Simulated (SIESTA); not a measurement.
NbRu3:

```
CELL_PARAMETERS angstrom
2.77506 0.00000 0.00000
-1.38753 2.40327 0.00000
0.00000 0.00000 9.01327
ATOMIC_POSITIONS crystal
Ru 0.33333 0.66667 0.23509
Ru 0.33333 0.66667 0.76491
Ru 0.00000 0.00000 0.00000
Nb 0.00000 0.00000 0.50000
```

The cell comes from a database or a generator and needn't be the stable form of this composition.

Base run:

```yaml
Program: SIESTA 5.4.2
Functional: LDA
Potentials_or_basis: PseudoDojo 0.4 standard (LDA files)
Basis: DZP (energy shift 0.003 Ry; two zetas on semicore shells)
Grid_cutoff: 800 Ry
Energy_shift: 0.003 Ry
k_mesh: 11 × 11 × 3
Occupations: fermi-dirac, width 0.05 eV
Spin: no spin polarisation
```

Its results: band gap on the k mesh none (metal or under the smearing width); pressure -14.0 GPa; largest force 0.164 eV/Å.

Task: The run is repeated on the same cell with these changes: functional from LDA to PBEsol; potentials or basis from PseudoDojo 0.4 standard (LDA files) to PseudoDojo 0.4 standard (PBEsol files). What comes out?

Result: Band gap on the k mesh none (metal or under the smearing width); pressure -9.1 GPa; largest force 0.103 eV/Å.

Caveats: the basis of atomic orbitals isn't converged, which shifts pressures, moduli and gaps.

Wall time of the runs with 4 atoms in the input: LDA band structure, 2.7 min; PBEsol band structure, 3.3 min. They ran on one thread of Intel Xeon 6975P-C (Granite Rapids). Launch command: `siesta < NbRu3.fdf > NbRu3.out 2>&1`. Each time covers all that its run computed. The hosts were shared with other jobs.
